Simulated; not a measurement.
The calculation used an electronic-structure code, DFT PBE, scalar-relativistic, plane waves, PAW. All cells share a 420 eV cutoff and Γ-centred k meshes spaced at most about 0.3 Å⁻¹ (about 0.25 or finer for metals, 2π included). No spin polarisation in the final relaxations.

These are static total energies at zero pressure. Lower structures may exist.

Question: Order these relaxed structures of Hf3Te2 by energy, lowest first, with the energy over the lowest of them.
A.

```cif
data_structure
_symmetry_space_group_name_H-M 'P-62m'
_symmetry_Int_Tables_number 189
_cell_length_a 6.1710
_cell_length_b 6.1710
_cell_length_c 3.7980
_cell_angle_alpha 90.000
_cell_angle_beta 90.000
_cell_angle_gamma 120.000
_cell_volume 125.25
loop_
_atom_site_label
_atom_site_type_symbol
_atom_site_symmetry_multiplicity
_atom_site_Wyckoff_symbol
_atom_site_fract_x
_atom_site_fract_y
_atom_site_fract_z
_atom_site_occupancy
Hf1 Hf 3 f 0.70680 0.00000 0.00000 1
Te1 Te 2 d 0.33333 0.66667 0.50000 1
```

B.

```cif
data_structure
_symmetry_space_group_name_H-M 'Pmmm'
_symmetry_Int_Tables_number 47
_cell_length_a 3.5395
_cell_length_b 5.6531
_cell_length_c 6.5376
_cell_angle_alpha 90.000
_cell_angle_beta 90.000
_cell_angle_gamma 90.000
_cell_volume 130.81
loop_
_atom_site_label
_atom_site_type_symbol
_atom_site_symmetry_multiplicity
_atom_site_Wyckoff_symbol
_atom_site_fract_x
_atom_site_fract_y
_atom_site_fract_z
_atom_site_occupancy
Hf1 Hf 2 m 0.00000 0.25766 0.00000 1
Hf2 Hf 1 h 0.50000 0.50000 0.50000 1
Te1 Te 2 s 0.50000 0.00000 0.73116 1
```

C.

```cif
data_structure
_symmetry_space_group_name_H-M 'I4/mmm'
_symmetry_Int_Tables_number 139
_cell_length_a 3.7085
_cell_length_b 3.7085
_cell_length_c 18.9862
_cell_angle_alpha 90.000
_cell_angle_beta 90.000
_cell_angle_gamma 90.000
_cell_volume 261.12
loop_
_atom_site_label
_atom_site_type_symbol
_atom_site_symmetry_multiplicity
_atom_site_Wyckoff_symbol
_atom_site_fract_x
_atom_site_fract_y
_atom_site_fract_z
_atom_site_occupancy
Hf1 Hf 4 e 0.50000 0.50000 0.41013 1
Hf2 Hf 2 b 0.50000 0.50000 0.00000 1
Te1 Te 4 e 0.00000 0.00000 0.33936 1
```

Answer: C (0 meV/atom), A (423 meV/atom), B (735 meV/atom). Forms: C I4/mmm; A P-62m; B Pmmm. Counting Te atoms around Hf (those within 1.25 times the shortest such distance or 1.15 times the sum of covalent radii; a slash parts the counts of unlike sites): C has Hf 2/4; A has Hf 4; B has Hf 4. B holds Te–Te pairs (shortest 3.02 Å) (bonds between like non-metal atoms; other contacts aren't counted).

Weakly bound directions are ill-defined at this level, which has no dispersion term (I4/mmm), and this can change margins and order among such cells. These runs have no spin–orbit coupling, which can matter for Hf and Te. The I4/mmm cell at 26.1 Å³/atom was relaxed from a Materials Project cell. Cells relaxed within their symmetry can be saddle points. Some types were kept out of the candidates beforehand, so the set may lack a known form.

Time and hardware: 3 of the runs behind this (PBE cell relaxation; inputs of 5 atoms) took 73 s to 7 min of wall time each, on one thread of Intel Xeon 6975P-C (Granite Rapids). Launch command: `dft run input.yaml --threads 1 --pin off --max-ram 2560MiB --backend cpu --events-out ev --progress --plain --runs-dir out`. The hosts were shared, so the times are rough. The program was a development build.
